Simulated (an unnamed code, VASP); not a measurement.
# Cross-check of B26P27W (W_B) between VASP and the unnamed code

Wanted: the spread between two codes on one cell, functional and k mesh. The structure shown is the start of the unnamed-code relaxation below; VASP solves that cell, so the two are compared at the walk's first step.

Program: the unnamed code. Level of theory: plane waves, with VASP 6.6.1 beside it; r2SCAN. Results are calculated unless marked as measured.

## (1) The structure

The cell holds 54 atoms: 26 B, 27 P and 1 W. Cell: a = 9.623 Å, b = 9.623 Å, c = 9.623 Å, α = 60.0°, β = 60.0°, γ = 60.0°. It derives from BP (BP (F-43m)). Nearest the centre at fractional (0.667, 0.333, 0.667): W54 at 0.05 Å, P37 at 1.93 Å, P38 at 1.93 Å, P40 at 1.94 Å, P46 at 1.99 Å, B26 at 3.17 Å, B3 at 3.18 Å, B21 at 3.19 Å. The cell carries charge −1.

## (2) the unnamed code: relaxation, r2SCAN

The unnamed code runs on its PAW soft_1 files.

The two programs are compared at the cell with which this relaxation starts, whose forces are those of its first step.

The input, input.yaml:

```yaml
crystal:
  lattice:
    - [0.0, 6.80455623, 6.80455623]
    - [6.80455623, 0.0, 6.80455623]
    - [6.80455623, 6.80455623, 0.0]
  atoms:
    - { symbol: B, position: [0.0, 0.0, 0.0] }
    - { symbol: P, position: [0.25, 0.25, 0.25] }
    - { symbol: B, position: [0.0, 0.0, 0.33333333] }
    - { symbol: P, position: [0.25, 0.25, 0.58333333] }
    - { symbol: B, position: [0.0, 0.0, 0.66666667] }
    - { symbol: P, position: [0.25, 0.25, 0.91666667] }
    - { symbol: B, position: [0.0, 0.33333333, 0.0] }
    - { symbol: P, position: [0.25, 0.58333333, 0.25] }
    - { symbol: B, position: [0.0, 0.33333333, 0.33333333] }
    - { symbol: P, position: [0.25, 0.58333333, 0.58333333] }
    - { symbol: B, position: [0.0, 0.33333333, 0.66666667] }
    - { symbol: P, position: [0.25, 0.58333333, 0.91666667] }
    - { symbol: B, position: [0.0, 0.66666667, 0.0] }
    - { symbol: P, position: [0.25, 0.91666667, 0.25] }
    - { symbol: B, position: [0.0, 0.66666667, 0.33333333] }
    - { symbol: P, position: [0.25, 0.91666667, 0.58333333] }
    - { symbol: B, position: [0.0, 0.66666667, 0.66666667] }
    - { symbol: P, position: [0.25, 0.91666667, 0.91666667] }
    - { symbol: B, position: [0.33333333, 0.0, 0.0] }
    - { symbol: P, position: [0.58333333, 0.25, 0.25] }
    - { symbol: B, position: [0.33333333, 0.0, 0.33333333] }
    - { symbol: P, position: [0.58333333, 0.25, 0.58333333] }
    - { symbol: B, position: [0.33333333, 0.0, 0.66666667] }
    - { symbol: P, position: [0.58333333, 0.25, 0.91666667] }
    - { symbol: B, position: [0.33333333, 0.33333333, 0.0] }
    - { symbol: P, position: [0.58333333, 0.58333333, 0.25] }
    - { symbol: B, position: [0.33333333, 0.33333333, 0.33333333] }
    - { symbol: P, position: [0.58333333, 0.58333333, 0.58333333] }
    - { symbol: B, position: [0.33333333, 0.33333333, 0.66666667] }
    - { symbol: P, position: [0.58333333, 0.58333333, 0.91666667] }
    - { symbol: B, position: [0.33333333, 0.66666667, 0.0] }
    - { symbol: P, position: [0.58333333, 0.91666667, 0.25] }
    - { symbol: B, position: [0.33333333, 0.66666667, 0.33333333] }
    - { symbol: P, position: [0.58333333, 0.91666667, 0.58333333] }
    - { symbol: B, position: [0.33333333, 0.66666667, 0.66666667] }
    - { symbol: P, position: [0.58333333, 0.91666667, 0.91666667] }
    - { symbol: B, position: [0.66666667, 0.0, 0.0] }
    - { symbol: P, position: [0.91666667, 0.25, 0.25] }
    - { symbol: B, position: [0.66666667, 0.0, 0.33333333] }
    - { symbol: P, position: [0.91666667, 0.25, 0.58333333] }
    - { symbol: B, position: [0.66666667, 0.0, 0.66666667] }
    - { symbol: P, position: [0.91666667, 0.25, 0.91666667] }
    - { symbol: B, position: [0.66666667, 0.33333333, 0.0] }
    - { symbol: P, position: [0.91666667, 0.58333333, 0.25] }
    - { symbol: B, position: [0.66666667, 0.33333333, 0.33333333] }
    - { symbol: P, position: [0.91666667, 0.58333333, 0.58333333] }
    - { symbol: W, position: [0.66666667, 0.33333333, 0.66666667], spin: 4.0 }
    - { symbol: P, position: [0.91666667, 0.58333333, 0.91666667] }
    - { symbol: B, position: [0.66666667, 0.66666667, 0.0] }
    - { symbol: P, position: [0.91666667, 0.91666667, 0.25] }
    - { symbol: B, position: [0.66666667, 0.66666667, 0.33333333] }
    - { symbol: P, position: [0.91666667, 0.91666667, 0.58333333] }
    - { symbol: B, position: [0.66666667, 0.66666667, 0.66666667] }
    - { symbol: P, position: [0.91666667, 0.91666667, 0.91666667] }
  host:
    repeats: [3, 3, 3]
    atoms:
      - { symbol: B, position: [0.0, 0.0, 0.0] }
      - { symbol: P, position: [0.75, 0.75, 0.75] }
total_charge: -1
basis:
  ecutwfc: 500
  xc_grid: 2
hamiltonian:
  xc: r2scan
  pseudopotentials: { kind: paw, paw: { folder: soft_1 } }
kpoints:
  mp_grid: { grid: [2, 2, 2], shift: [0.5, 0.5, 0.5] }
magnetization:
  spin_polarized: true
  initial_magnetization: 4
  spin_locking: { lock_magnetization: hard }
scf:
  occupations: { method: fixed }
  max_iter: 80
output:
  forces: true
  charged_corrections:
    epsilon: 9.31
    static_epsilon: 9.42
    defect_position: [0.666667, 0.333333, 0.666667]
relax:
  f_tol: 0.02
  max_steps: 80
  random_displacement: { amplitude: 0.05, seed: 1807 }
checkpoint:
  write: "../qm1_M4.relax.run"
  compress: false
  write_wavefunctions: true
  write_every: 100000
```

On the command line:

```bash
> dft run input.yaml --threads 4 --pin off --max-ram 7536MiB --backend cpu --events-out ev --progress --plain --runs-dir out
```

Numbers of over 12 decimals in the logs are rounded to 6 here.

Log:

```text
Warning: This run holds its total moment fixed (magnetization.spin_locking.lock_magnetization: hard) and mixes its density by anderson or broyden (scf.mixing.algorithm, typed or taken by auto). Slabs with a fixed moment have converged under broyden above another state at the same moment, at the default mixing steps and at smaller ones, and under scf.lower_state_search: standard, light or off a state that such a mixer [...]
Engine: dft, aarch64-unknown-linux-gnu
Pseudopotentials: kind: paw
Pseudopotential: B, paw, valence charge 3, recommended cutoff 500 eV (meta_gga), soft_1/B.paw
Pseudopotential: P, paw, valence charge 5, recommended cutoff 500 eV (meta_gga), soft_1/P.paw
Pseudopotential: W, paw, valence charge 14, recommended cutoff 500 eV (meta_gga), soft_1/W.paw
Functional definition: r2SCAN
  parameter k0 = 0.174
  parameter k1 = 0.065
  parameter a1 = 4.9479
  exchange = r2scan_x(k0 = k0, k1 = k1, a1 = a1)
  correlation = r2scan_c
Crystal: 54 atoms, lattice volume = 630.129 Å³
Basis set: ecut = 500 eV, 16049 PW (Γ), exchange–correlation on 144×144×144 points (8 copies of the dense FFT grid, shifted against one another)
Bands: 170, of which v1, the nominal top of the filled ones, is band 114 counted from 1 (113 counted from 0)
Symmetry: 1 space group operations
k-points: 4 of 8 (time reversal used)
Non-local potential: B, projectors of the file, l = 0: 2, l = 1: 2, l = 2: 1
Non-local potential: P, projectors of the file, l = 0: 2, l = 1: 2, l = 2: 1
Non-local potential: W, projectors of the file, l = 0: 3, l = 1: 2, l = 2: 2, l = 3: 1
PAW form: soft (Blöchl's): semilocal exchange-correlation on the pseudo side does not see the compensation charge
PAW frozen core: B, regenerated for the run's functional (the file was generated under x = pbe(κ = 0.804, μ = 0.219515), c = pbe(β = 0.066725))
PAW frozen core: P, regenerated for the run's functional (the file was generated under x = pbe(κ = 0.804, μ = 0.219515), c = pbe(β = 0.066725))
PAW frozen core: W, regenerated for the run's functional (the file was generated under x = pbe(κ = 0.804, μ = 0.219515), c = pbe(β = 0.066725))
PAW one-centre angular grid: B, 302 points (default); XC on 223 of its mesh's 2233 points in the sphere
PAW one-centre angular grid: P, 302 points (default); XC on 160 Gauss nodes
PAW one-centre angular grid: W, 590 points (default); XC on 160 Gauss nodes
Initial density: superposition of atomic densities (chi_scale 0.1, normalization cell)
Starting moments: Σ|m| = 4 μB on 1 of 54 sites
Initial wavefunctions: pseudopotential atomic-orbital guess
Functional: x = r2scan, c = r2scan; τ floored in thin density (d = 2e-4 eV/Å³)
SCF iter   1: F=—  HF=-34973.663643 eV  |F-HF|=—  |Δ(HF+E_count)|=         —  Δρ=5.12e-2 (↑4.68e-2 ↓5.12e-2)  dr2=5.26e1  dr2_τ=1.79e0  dr2_m=3.50e0  M=4.000 μB ∫|m|=4.005 μB  β_m=1.20  ethr=3.10e-3  ⟨swp⟩=6.4  Hψ=5210  notcnv=0  defer=411
preconditioner: auto → Resta (q_TF=auto, 2.303 Å⁻¹)  ε∞=4.6  [insulator: Δε(μ)=0.010 eV  Ē_g=11.556 eV  n_scr=136 (ndim 8)  ℏωp=21.9 eV  f_vac=0.000  ε∞_Penn≈4.6]
spin=Collinear: Resta preconditioning applied to the charge; magnetization (m = ρ↑ − ρ↓) channel mixes plain (no charge-response kernel on spin).
SCF iter   2: F=—  HF=-34968.431874 eV  |F-HF|=—  |Δ(HF+E_count)|=    5.23e0  Δρ=2.96e-2 (↑2.92e-2 ↓2.96e-2)  dr2=2.15e1  dr2_τ=9.78e-2  dr2_m=3.20e-2  M=4.000 μB ∫|m|=4.027 μB  β_m=1.20  ethr=3.10e-3  ⟨swp⟩=3.1  Hψ=2394  notcnv=0  defer=427  κ⁻¹=1.0e0(r=1)
SCF iter   3: F=—  HF=-34966.231629 eV  |F-HF|=—  |Δ(HF+E_count)|=    2.20e0  Δρ=1.61e-2 (↑1.61e-2 ↓1.59e-2)  dr2=5.97e0  dr2_τ=2.77e-2  dr2_m=2.86e-2  M=4.000 μB ∫|m|=4.088 μB  β_m=1.20  ethr=3.10e-3  ⟨swp⟩=2.2  Hψ=1683  notcnv=0  defer=429  κ⁻¹=1.7e-1(r=2)
SCF iter   4: F=—  HF=-34965.646700 eV  |F-HF|=—  |Δ(HF+E_count)|=   5.85e-1  Δρ=5.69e-3 (↑5.64e-3 ↓5.69e-3)  dr2=7.81e-1  dr2_τ=4.48e-3  dr2_m=7.87e-3  M=4.000 μB ∫|m|=4.091 μB  β_m=1.20  ethr=2.62e-3  ⟨swp⟩=3.0  Hψ=1881  notcnv=0  defer=430  κ⁻¹=2.7e-2(r=3)
SCF iter   5: F=—  HF=-34965.653424 eV  |F-HF|=—  |Δ(HF+E_count)|=   6.72e-3  Δρ=2.93e-3 (↑2.92e-3 ↓2.93e-3)  dr2=2.35e-1  dr2_τ=6.92e-4  dr2_m=5.61e-4  M=4.000 μB ∫|m|=4.071 μB  β_m=1.20  ethr=3.42e-4  ⟨swp⟩=2.1  Hψ=1094  notcnv=0  defer=432  κ⁻¹=3.9e-3(r=4)
[...]
k-point 2 ↑: bands = [... 110 lower, 8.7466, 8.9129, 9.3574, 9.7173, 10.8799, 11.3561, 11.8419, 12.0833, ... 52 higher]
  k-point 3 ↓: bands = [... 110 lower, 9.0123, 9.2027, 10.8318, 11.4221, 11.5606, 11.7130, 12.1510, 12.3332, ... 52 higher]
--- Relaxed structure (14 steps of the walk, 14 accepted, 0 SCFs on fresh bases) ---
  F+E_penalty+E_count = -34974.01206066 eV   max|allowed force component| = 6.541e-4 eV/Å
  atoms:
    - { symbol: B, position: [0.000994285, 0.000706427, 0.000386967] }
    - { symbol: P, position: [0.250929, 0.250713, 0.250618] }
    - { symbol: B, position: [0.00084953, 0.000768832, 0.333731] }
    - { symbol: P, position: [0.246220, 0.252118, 0.585121] }
    - { symbol: B, position: [0.00459757, -0.00257436, 0.667137] }
    - { symbol: P, position: [0.250176, 0.250653, 0.917892] }
    - { symbol: B, position: [0.000865742, 0.333348, 0.000418811] }
    - { symbol: P, position: [0.250698, 0.584028, 0.250435] }
    - { symbol: B, position: [0.0045523, 0.334167, 0.330425] }
    - { symbol: P, position: [0.250171, 0.584908, 0.583644] }
    - { symbol: B, position: [0.0018039, 0.334316, 0.667324] }
    - { symbol: P, position: [0.250724, 0.584115, 0.917121] }
    - { symbol: B, position: [0.000735933, 0.667704, 0.000728047] }
    - { symbol: P, position: [0.251060, 0.917360, 0.250302] }
    - { symbol: B, position: [0.000974012, 0.667406, 0.333717] }
    - { symbol: P, position: [0.250957, 0.917656, 0.583645] }
    - { symbol: B, position: [0.000850285, 0.667426, 0.666358] }
    - { symbol: P, position: [0.250721, 0.917463, 0.916982] }
    - { symbol: B, position: [0.334193, 0.000636513, 0.000501843] }
    - { symbol: P, position: [0.585519, 0.252353, 0.245645] }
    - { symbol: B, position: [0.333984, 0.00108637, 0.334128] }
    - { symbol: P, position: [0.558905, 0.225303, 0.558257] }
    - { symbol: B, position: [0.334193, 0.000685778, 0.667983] }
    - { symbol: P, position: [0.576449, 0.243355, 0.939841] }
    - { symbol: B, position: [0.330682, 0.334327, 0.00422816] }
    - { symbol: P, position: [0.583823, 0.585007, 0.249858] }
    - { symbol: B, position: [0.334215, 0.334977, 0.333673] }
    - { symbol: P, position: [0.576413, 0.606878, 0.576336] }
    - { symbol: B, position: [0.323045, 0.336930, 0.669892] }
    - { symbol: P, position: [0.583786, 0.583596, 0.916557] }
    - { symbol: B, position: [0.333884, 0.667595, 0.000551075] }
    - { symbol: P, position: [0.584491, 0.917408, 0.250397] }
    - { symbol: B, position: [0.334208, 0.667517, 0.333612] }
    - { symbol: P, position: [0.585490, 0.912688, 0.585330] }
    - { symbol: B, position: [0.330681, 0.671283, 0.667278] }
    - { symbol: P, position: [0.583836, 0.916873, 0.917980] }
    - { symbol: B, position: [0.667801, -0.00257506, 0.00391368] }
    - { symbol: P, position: [0.918338, 0.250527, 0.249823] }
    - { symbol: B, position: [0.668150, 0.000896399, 0.333858] }
    - { symbol: P, position: [0.940351, 0.243053, 0.576072] }
    - { symbol: B, position: [0.670332, -0.010288, 0.669775] }
    - { symbol: P, position: [0.917018, 0.250463, 0.916479] }
    - { symbol: B, position: [0.667565, 0.334432, 0.00150322] }
    - { symbol: P, position: [0.917478, 0.584352, 0.250324] }
    - { symbol: B, position: [0.670313, 0.336799, 0.322702] }
    - { symbol: P, position: [0.917006, 0.583505, 0.583453] }
    - { symbol: W, position: [0.653740, 0.320312, 0.653280] }
    - { symbol: P, position: [0.917494, 0.583809, 0.916751] }
    - { symbol: B, position: [0.666485, 0.667588, 0.000566207] }
    - { symbol: P, position: [0.917602, 0.917245, 0.250238] }
    - { symbol: B, position: [0.667784, 0.670924, 0.330424] }
    - { symbol: P, position: [0.918331, 0.916832, 0.583531] }
    - { symbol: B, position: [0.667550, 0.668514, 0.667431] }
    - { symbol: P, position: [0.917455, 0.917343, 0.917333] }
```

Elapsed: 13 min, on 4 threads of Arm Neoverse V1, shared host; peak memory 3.7 GiB.

(Part 1 of 2 ends here.)

[Lines on the potential files, build, host, timing and source positions are cut from VASP's logs without a mark.]

[Logs are printed without paths, hosts, clocks, repeated set-up lines and the standing remarks that a program may print on its own settings, such as how far it seeks lower states.]

[Hosts, paths, dates, database ids (printed as entryN), source tags and the programs' standing remarks are cut or masked in the printed files.]

[VASP runs that did not converge can be left out without a line of their own.]
